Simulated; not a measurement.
Property card for ZnNi

The calculation used DFT r2SCAN, scalar-relativistic, plane waves, PAW.

Cutoff 500 eV; k points 16×16×14 on the computed 2-atom cell (Γ-centred); Gaussian smearing, width 0.10 eV; no spin polarisation.

The structure is relaxed at this level of theory with its symmetry kept. Whether it is the stable form of this composition wasn't checked.

```cif
data_structure
_symmetry_space_group_name_H-M 'P 1'
_symmetry_Int_Tables_number 1
_cell_length_a 2.6927
_cell_length_b 2.6927
_cell_length_c 3.1888
_cell_angle_alpha 90.000
_cell_angle_beta 90.000
_cell_angle_gamma 90.000
_cell_volume 23.12
loop_
_atom_site_label
_atom_site_type_symbol
_atom_site_fract_x
_atom_site_fract_y
_atom_site_fract_z
_atom_site_occupancy
Zn1 Zn 0.50000 0.50000 0.50000 1
Ni1 Ni 0.00000 0.00000 0.00000 1
```

- Space group: P4/mmm (No. 123)
- Volume per atom: 78.0 bohr³
- Formation energy from the elements' standard states (uncorrected): -0.254 eV/atom
- Generalised Kohn–Sham band gap: none (metal)
- Density of states at the Fermi level: 0.54 states/eV per cell
- Löwdin character within 0.5 eV of the Fermi level: Ni 3d 59 %, Ni 4s 13 %, Zn 4s 8 %, unprojected 18 %
- Bulk modulus: 170 GPa
- Its pressure derivative: 4.8
- Bader charges (e): Zn (1 in the cell) 0.23, Ni (1 in the cell) -0.23

A ferromagnetic start lost its moments in a first run, so spin was left out; other magnetic orders weren't tried.

Timing: 8 of the runs behind this needed 21 s to 3.3 min of wall time each (median 41 s), on one thread of Arm Neoverse V2 (where recorded). Among them: r2SCAN fixed-volume relaxation (4 runs), 37 to 50 s each; r2SCAN single point, 63 s; r2SCAN cell relaxation, 3.3 min. The times give a sense of scale, and aren't a controlled comparison. Some hosts were shared, and the program was a development build.
